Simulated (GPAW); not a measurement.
Runs of GPAW 26.7.0 on CdO. Symmetry: P6_3mc, No. 186, hexagonal system. Conventional cell: a = 3.644 Å, b = 3.644 Å, c = 5.728 Å, α = 90.00°, β = 90.00°, γ = 120.00°. Cd (site symmetry 3m) has 4 O at 2.20 to 2.22 Å as nearest neighbours. O (site symmetry 3m) is surrounded by 4 Cd at 2.20 to 2.22 Å. Measurements of this composition are mostly on another form, of space group No. 225.

| task | level | potentials or basis | spin | cell | k mesh | band path | band points | spin axis theta (degrees) | spin axis phi (degrees) | soc after scf | mesh quality | gap on the mesh (eV) | pressure (GPa) | largest force (eV/Å) |
| --- | --- | --- | --- | --- | --- | --- | --- | --- | --- | --- | --- | --- | --- | --- |
| band structure | LDA | the program's PAW data sets (release 1.2.1) made for this functional, pw | SOC, no magnetisation | as given | 8 × 8 × 5 | GMKGALHA,LM,KH | 60 | 0 | 0 | second variation | not flagged | - | -6.7 | 0.01 |
| band structure | LDA | the program's PAW data sets (release 1.2.1) made for this functional, pw | off | as given | 8 × 8 × 5 | GMKGALHA,LM,KH | 60 | - | - | - | not flagged | - | -6.7 | 0.01 |
| band structure | PW91 | PAW data sets generated in the run's folder for this functional, pw | SOC, no magnetisation | as given | 5 × 5 × 3 | GMKGALHA,LM,KH | 60 | 54.7 | 45 | second variation | coarse | - | 1.6 | - |
| band structure | PBEsol | PAW data sets generated in the run's folder for this functional, pw | SOC, no magnetisation | as given | 5 × 5 × 3 | GMKGALHA,LM,KH | 60 | 54.7 | 45 | second variation | coarse | 0.05 | (a) | - |
| relaxation of cell and atoms | BLYP+D4 | PAW data sets generated in the run's folder for this functional, pw | off | relaxed | 5 × 5 × 3 | - | - | - | - | - | coarse | none | 0.0 | - |

Alike in all rows: cutoff (eV) 800; smearing fermi-dirac 0.05 eV.

Problem. Estimate the missing entries.

Solution. (a) -2.6.

Caveats: some runs use coarse meshes; spin-orbit coupling was added after a scalar SCF, so levels and gaps hold it while energy, forces, pressure and moments don't (some runs); this program's spin-orbit splittings come out too wide for heavy elements (some runs); the real-space grid changes only in steps as the cell moves (some runs); pairwise dispersion overbinds metals, which lowers pressure and volume (some runs).

A k mesh can miss the band edges, and rows without SOC leave out spin-orbit coupling on Cd.

A gap of «none» marks a metal or a gap under the smearing width.

Wall-clock times with 4 atoms in the input: PBEsol band structure, 97 s; PW91 band structure, 99 s; LDA band structure (2 runs), 4.4 min each; BLYP+D4 cell relaxation, 5.1 min. They ran on one thread of Arm Neoverse N1 or Arm Neoverse V2. The times give a sense of scale, and aren't a controlled comparison. The hosts were shared with other jobs.
